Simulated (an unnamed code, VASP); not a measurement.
# GeSe: VASP beside the unnamed code

```
CELL_PARAMETERS angstrom
0.00000 2.62039 2.68935
2.62039 0.00000 2.68935
2.62039 2.62039 0.00000
ATOMIC_POSITIONS crystal
Ge 0.00000 0.00000 0.00000
Se 0.50000 0.50000 0.50000
```

Change from the starting cell: strain -0.050 along x and y, -0.025 along z, atoms carried along.

Alike in both runs: task single point; functional LDA; k mesh 10 × 10 × 10; occupations gaussian, width 0.03 eV; no spin polarisation.

```csv
,VASP,unnamed code
version,VASP 6.6.1,unnamed code
potentials or method,"VASP PAW LDA potentials, release 64 (Ge_d, Se)","scalar-relativistic, plane waves, PAW"
plane-wave cutoff (eV),520,420
valence electrons in the cell,20,30
```

The unnamed code gave:

| Property | Result |
| --- | --- |
| gap on the k mesh at the Fermi level (eV) | 0.13 |
| least direct gap on the mesh (eV) | 0.43 |
| pressure (GPa) | 11.9 |
| largest component of the traceless stress (GPa) | 4.93 |

Problem. Which values does VASP return?

Solution. gap on the k mesh at the Fermi level (eV): 0.12; least direct gap on the mesh (eV): 0.41; pressure (GPa): 12.2; largest component of the traceless stress (GPa): 4.95.

The two sets of potentials don't hold the same shells in valence.

A k mesh can miss the band edges.
